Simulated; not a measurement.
Which magnetic order does MnRh (P4/mmm) prefer in this cell?

The geometry is a structure as deposited in COD, repeated to hold the magnetic orders, held fixed and not relaxed.

Functional, mesh and filling: PBE, 8×9×8 k mesh, Fermi–Dirac smearing of 0.05 eV. PAW means the program on its default frozen-core files; LAPW is all-electron LAPW. Site moments are integrated in spheres about the atoms, whose radii differ between the methods.

The reference run was typed so:

```yaml
crystal:
  lattice:
    - [2.7789296501, 2.7789296501, 0.0]
    - [0.0, 0.0, 3.56]
    - [2.7789296501, -2.7789296501, 0.0]
  atoms:
    - { symbol: Mn, position: [0.0, 0.0, 0.0], spin: 4.0 }
    - { symbol: Mn, position: [0.5, 0.0, 0.5], spin: 4.0 }
    - { symbol: Rh, position: [0.5, 0.5, 0.0] }
    - { symbol: Rh, position: [0.0, 0.5, 0.5] }
magnetization:
  spin_polarized: true
kpoints:
  mp_grid: { grid: [8, 9, 8] }
scf:
  occupations: { method: fermi_dirac, width: 0.05 }
  lower_state_search: "off"
hamiltonian:
  xc: pbe
  pseudopotentials: { kind: paw }
output:
  forces: true
  stress: true
  eigenvalues: true
  populations: true
  write_density: true
  write_potential: true
  elf: true
  volumetric_format: npy
```

Command: `dft run input.yaml --threads 2 --pin off --max-ram 6144MiB --backend cpu --events-out ev --progress --plain --runs-dir out`

The input for «start Mn1↑ Mn2↓» by LAPW differs from it in these lines, output keys apart:

```diff
-    - { symbol: Mn, position: [0.5, 0.0, 0.5], spin: 4.0 }
+    - { symbol: Mn, position: [0.5, 0.0, 0.5], spin: -4.0 }
-  pseudopotentials: { kind: paw }
+  pseudopotentials: { kind: all_electron, lapw: { basis_error: 0.001 } }
```

Energies count from the run that starts all moments parallel. Patterns list the atoms that start with 0.5 μB or more.

| start | ΔF PAW (meV/atom) | ΔF LAPW (meV/atom) | largest moment, PAW (μB) | M, PAW (μB/cell) | order at the end, PAW | P, PAW (GPa) |
| --- | --- | --- | --- | --- | --- | --- |
| Mn1↑, Mn2↑ | 0.0 | 0.0 | 3.26 | 6.91 | kept | 1.0 |
| Mn1↑, Mn2↓ | -184.6 | -184.4 | 3.18 | 0.00 | kept | -4.3 |
| no spin polarisation | +228.8 | – | 0.00 | 0.00 | – | -20.2 |

**Question.** Map the PAW energies of the orders that kept their pattern on E = −Σ J s_i s_j over ordered pairs, with couplings only between Mn atoms 2.78 Å apart. What J follows?

**Answer.** Per Mn atom, ΔE = Σ J·(n_parallel state − n_order), where n is the mean of Σ s_i s_j over a shell: Mn1↑, Mn2↓ has ΔE = -369.3 meV and Δn = 8.0. This gives J(2.78 Å) = -46.16 meV, which fits exactly since there are as many orders as couplings. All other shells are lumped into these numbers, so they are effective couplings.

The lowest of these ends as follows. Site moments (μB): Mn1 3.18, Mn2 -3.18, Rh3 0.00, Rh4 0.00. Cell moment 0.00 μB. Orders of other supercells weren't tried and can lie lower.

The runs typed with the search for lower states off end where their start leads. These are results for the start and cell typed. The real compound can order otherwise, in a larger cell, or not at all, since semilocal functionals at zero temperature often overstate magnetism.

Run times: 5 timed runs behind this (inputs of 4 atoms) took 5.2 s to 3.2 min of wall time each (median 35 s), on 2 threads of AMD EPYC 7R43 (Zen 3). The hosts were shared, so the times are rough. The program was a development build.
